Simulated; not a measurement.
A 2-atom cell of BaS started from a crystallographic database, relaxed with r2SCAN, was run in a PAW code under altered settings. All numbers are computed, without spin polarisation but where a row says otherwise.

```xyz
2
Lattice="0.0000 3.2119 3.2119 3.2119 0.0000 3.2119 3.2119 3.2119 0.0000" Properties=species:S:1:pos:R:3 pbc="T T T"
Ba    0.0000    0.0000    0.0000
S     3.2119    3.2119    3.2119
```

The base run's other keys:
```yaml
kpoints:
  mp_grid: { grid: [6, 6, 6] }
hamiltonian:
  xc: r2scan
scf:
  occupations: { method: fixed }
  n_extra_bands: 4
```

It takes 6 iterations with 1687 plane waves at 500 eV and 16 k points, and leaves a mean stress of +0.03 GPa. The gap over this mesh is 2.578 eV. It ran on 4 threads of Intel(R) Xeon(R) Platinum 8488C (Sapphire Rapids), on a shared host.

Outcomes, with energy and stress as changes against the base:
```csv
setting,outcome,ΔF (meV/atom),Δ mean stress (GPa),gap on the mesh (eV),iterations,wall time
basis.ecutwfc: 600,converged,-0.4,0.00,2.578,6,2.4 s
scf.mixing.beta: 0.05,converged,0.0,0.00,2.577,8,2.1 s
"kpoints.mp_grid.grid: [2, 2, 2]",converged,+118,+0.92,2.441,6,1.5 s
"kpoints.mp_grid.grid: [8, 8, 1]","converged, warned",+166,+0.30,2.516,6,2 s
scf.mixing.ndim: 30,converged,0.0,0.00,2.578,6,2 s
scf.occupations: methfessel_paxton 0.05,converged,0.0,0.00,2.578,6,1.8 s
scf.occupations: gaussian 0.001,converged,0.0,0.00,2.578,6,1.8 s
hamiltonian.pseudopotentials: nc (cutoff then 770 eV),converged,–,-0.02,2.582,7,2.6 s
scf.occupations: methfessel_paxton 0.001,converged,0.0,0.00,2.578,6,1.6 s
scf.convergence.dr2_threshold: 0.0001,"converged, warned",0.0,0.0,2.578,6,1.8 s
basis.xc_grid: 3,converged,0.0,0.00,2.578,6,1.3 s
"kpoints.mp_grid.shift: [0, 0, 0.5]","converged, warned",0.0,0.00,2.830,6,1.9 s
"kpoints.mp_grid.shift: [0.5, 0.5, 0.5]","converged, warned",0.0,0.00,2.830,6,1.8 s
scf.max_iter: 3,not converged,–,–,–,3,1.2 s
```
A dash marks a value that wasn't obtained or can't be compared. Stress is positive in compression. Its mean hides that meshes of lower symmetry stress the axes unequally. The base took 2.7 s.

- kpoints.mp_grid.grid: [2, 2, 2]. The free energy moves by +118 meV an atom, the mean stress by +0.92 GPa and the gap on the mesh by -0.136 eV (to 2.441). The mesh is too coarse.
- kpoints.mp_grid.grid: [8, 8, 1]. The free energy moves by +166 meV an atom, the mean stress by +0.30 GPa (single components by up to 8.2) and the gap on the mesh by -0.062 eV (to 2.516). The mesh breaks the crystal's symmetry, so the stress, and any force that symmetry no longer fixes, lose it too. The mesh is too coarse. Warned: symmetry narrowed by mesh.
- scf.convergence.dr2_threshold: 0.0001. It converges in 6 iterations, as the base does. Even so loose a threshold leaves the results unchanged here, which can't be counted on. Warned: force scf threshold loose, stress scf threshold loose.
- kpoints.mp_grid.shift: [0, 0, 0.5]. The free energy moves by 0.0 meV an atom, the mean stress by 0.00 GPa and the gap on the mesh by +0.253 eV (to 2.830). The mesh breaks the crystal's symmetry, so the stress, and any force that symmetry no longer fixes, lose it too. The gap changes mostly because other points are sampled; a mesh that misses a band edge overestimates it. Warned: symmetry narrowed by mesh.
- kpoints.mp_grid.shift: [0.5, 0.5, 0.5]. The free energy moves by 0.0 meV an atom, the mean stress by 0.00 GPa and the gap on the mesh by +0.253 eV (to 2.830). The mesh breaks the crystal's symmetry, so the stress, and any force that symmetry no longer fixes, lose it too. The gap changes mostly because other points are sampled; a mesh that misses a band edge overestimates it. Warned: symmetry narrowed by mesh.
- scf.max_iter: 3. The run did not converge. It stopped after 3 iterations; the base needs 6. Nothing that it printed is a property of the solid. Error: did not converge after 3 iterations: dr2 = 7.08e-5 (threshold 1.00e-7), under the density mixer `msr1`, which `scf.mixing.algorithm: auto` chose by the deck's other keys (type `scf.mixing.algorithm: msr1` to keep it) […]

Within 1 meV an atom, 0.1 GPa and 0.005 eV of the base stay: basis.ecutwfc: 600; scf.mixing.beta: 0.05; scf.mixing.ndim: 30; scf.occupations: methfessel_paxton 0.05; scf.occupations: gaussian 0.001; scf.occupations: methfessel_paxton 0.001; scf.convergence.dr2_threshold: 0.0001; basis.xc_grid: 3.

Spin-orbit coupling is left out.
